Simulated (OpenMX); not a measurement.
# HfN (Fm-3m) in OpenMX: settings compared, part 2 of 3

OpenMX 3.8.5.

## (3) Density of states, LDA, collinear spin, ferromagnetic start (volume scaled by 1.08)

HfN.dat reads:

```
System.CurrrentDirectory             ./
System.Name                          HfN
DATA.PATH                            ./DFT_DATA13
level.of.stdout                      1
level.of.fileout                     0
Species.Number                       2
<Definition.of.Atomic.Species
  Hf  Hf7.0-s3p2d2f2         Hf_CA13
  N   N6.0-s3p2d2            N_CA13
Definition.of.Atomic.Species>

Atoms.Number                         2
Atoms.SpeciesAndCoordinates.Unit     FRAC
<Atoms.SpeciesAndCoordinates
    1  Hf    0.0000000000    0.0000000000    0.0000000000   6.250  5.750
    2  N     0.5000000000    0.5000000000    0.5000000000   2.500  2.500
Atoms.SpeciesAndCoordinates>

Atoms.UnitVectors.Unit               Ang
<Atoms.UnitVectors
     0.0000000000    2.3146234414    2.3146234414
     2.3146234414    0.0000000000    2.3146234414
     2.3146234414    2.3146234414    0.0000000000
Atoms.UnitVectors>

scf.XcType                           LSDA-CA
scf.SpinPolarization                 on
scf.ElectronicTemperature            580.226
scf.energycutoff                     400.0
scf.maxIter                          100
scf.EigenvalueSolver                 band
scf.Kgrid                            11 11 11
scf.Mixing.Type                      rmm-diisk
scf.Init.Mixing.Weight               0.05
scf.Min.Mixing.Weight                0.001
scf.Max.Mixing.Weight                0.3
scf.Mixing.History                   25
scf.Mixing.StartPulay                8
scf.criterion                        1.0e-8
scf.stress.tensor                    on
MD.Type                              nomd
Dos.fileout                          on
Dos.Erange                           -20.0 10.0
Dos.Kgrid                            14 14 14
```

dos.in reads:

```
2
0.2
1
```

pdos.in reads:

```
2
0.2
2
1 2
```

Potentials or basis: OpenMX 2013 LDA set, Hf7.0-s3p2d2f2, N6.0-s3p2d2, grid cutoff 400 Ry.

Started as:

```bash
openmx HfN.dat -nt 1 > HfN.std
DosMain HfN.Dos.val HfN.Dos.vec < dos.in
DosMain HfN.Dos.val HfN.Dos.vec < pdos.in
```

It converged, with:

```
Free energy            : -1744.1939 eV
Pressure               : -28.0 GPa
Band gap on the k mesh : none (metal or under the smearing width)
Net moment             : 0.00 μB per cell
Mulliken charges       : Hf +0.57; N -0.57 e
```

Levels at points of the mesh, in eV from the Fermi level:
Spin up:
```csv
k point,band 7,band 8,band 9,band 10,band 11,band 12
"(0.00, 0.00, 0.00)",-2.85,-2.85,-0.26,-0.26,-0.26,1.81
```
Spin down:
| k point | band 5 | band 6 | band 7 | band 8 | band 9 | band 10 | band 11 | band 12 | band 13 | band 14 |
| --- | --- | --- | --- | --- | --- | --- | --- | --- | --- | --- |
| (0.00, 0.00, 0.00) | -16.71 | -2.85 | -2.85 | -2.85 | -0.26 | -0.26 | -0.26 | 1.81 | 1.81 | 1.82 |

States per cell in windows of 0.5 eV (zero at the Fermi level; states under -8 eV left out):
| from (eV) | up | down | Hf1_d | N2_p | Hf1_p | Hf1_s | Hf1_f | N2_d |
| --- | --- | --- | --- | --- | --- | --- | --- | --- |
| -8.0 | 0.08 | 0.08 | 0.04 | 0.08 | 0.00 | 0.04 | 0.00 | 0.00 |
| -7.5 | 0.22 | 0.22 | 0.10 | 0.23 | 0.02 | 0.10 | 0.00 | 0.00 |
| -7.0 | 0.24 | 0.24 | 0.10 | 0.27 | 0.03 | 0.09 | 0.01 | 0.00 |
| -6.5 | 0.20 | 0.20 | 0.08 | 0.23 | 0.03 | 0.06 | 0.00 | 0.00 |
| -6.0 | 0.27 | 0.27 | 0.14 | 0.32 | 0.04 | 0.03 | 0.00 | 0.00 |
| -5.5 | 0.86 | 0.86 | 0.47 | 1.06 | 0.16 | 0.01 | 0.01 | 0.01 |
| -5.0 | 0.61 | 0.61 | 0.33 | 0.76 | 0.10 | 0.01 | 0.02 | 0.01 |
| -4.5 | 0.29 | 0.29 | 0.13 | 0.38 | 0.04 | 0.00 | 0.02 | 0.00 |
| -4.0 | 0.16 | 0.16 | 0.05 | 0.23 | 0.02 | 0.00 | 0.01 | 0.00 |
| -3.5 | 0.05 | 0.05 | 0.02 | 0.07 | 0.00 | 0.00 | 0.01 | 0.00 |
| -3.0 | 0.03 | 0.03 | 0.03 | 0.02 | 0.00 | 0.00 | 0.00 | 0.00 |
| -2.5 | 0.04 | 0.04 | 0.05 | 0.02 | 0.00 | 0.00 | 0.00 | 0.00 |
| -2.0 | 0.07 | 0.07 | 0.09 | 0.03 | 0.00 | 0.00 | 0.01 | 0.00 |
| -1.5 | 0.08 | 0.08 | 0.12 | 0.03 | 0.00 | 0.00 | 0.01 | 0.00 |
| -1.0 | 0.12 | 0.12 | 0.18 | 0.04 | 0.00 | 0.00 | 0.02 | 0.01 |
| -0.5 | 0.15 | 0.15 | 0.22 | 0.04 | 0.00 | 0.00 | 0.02 | 0.01 |
| 0.0 | 0.17 | 0.17 | 0.25 | 0.05 | 0.00 | 0.00 | 0.03 | 0.01 |
| 0.5 | 0.16 | 0.16 | 0.24 | 0.04 | 0.01 | 0.00 | 0.03 | 0.01 |
| 1.0 | 0.24 | 0.24 | 0.35 | 0.06 | 0.01 | 0.00 | 0.04 | 0.01 |
| 1.5 | 0.21 | 0.21 | 0.32 | 0.04 | 0.01 | 0.01 | 0.03 | 0.01 |
| 2.0 | 0.29 | 0.29 | 0.43 | 0.06 | 0.01 | 0.02 | 0.03 | 0.02 |
| 2.5 | 0.36 | 0.36 | 0.55 | 0.07 | 0.01 | 0.03 | 0.04 | 0.02 |
| 3.0 | 0.51 | 0.51 | 0.80 | 0.10 | 0.01 | 0.04 | 0.04 | 0.02 |
| 3.5 | 0.52 | 0.52 | 0.83 | 0.09 | 0.01 | 0.04 | 0.03 | 0.02 |
| 4.0 | 0.44 | 0.44 | 0.69 | 0.07 | 0.02 | 0.04 | 0.02 | 0.02 |
| 4.5 | 0.45 | 0.45 | 0.66 | 0.06 | 0.04 | 0.05 | 0.03 | 0.02 |
| 5.0 | 0.36 | 0.36 | 0.44 | 0.07 | 0.06 | 0.05 | 0.03 | 0.02 |
| 5.5 | 0.34 | 0.34 | 0.42 | 0.07 | 0.06 | 0.03 | 0.03 | 0.02 |
| 6.0 | 0.20 | 0.20 | 0.23 | 0.06 | 0.04 | 0.02 | 0.02 | 0.02 |
| 6.5 | 0.16 | 0.16 | 0.18 | 0.06 | 0.03 | 0.01 | 0.01 | 0.01 |
| 7.0 | 0.19 | 0.19 | 0.21 | 0.08 | 0.04 | 0.03 | 0.02 | 0.01 |
| 7.5 | 0.26 | 0.26 | 0.26 | 0.12 | 0.04 | 0.07 | 0.02 | 0.02 |

Caveat: Mulliken charges move with the basis; the basis of atomic orbitals isn't converged, which shifts pressures, moduli and gaps. Spin-orbit coupling is left out, which matters for the levels of Hf.

(Part 2 of 3 ends here.)
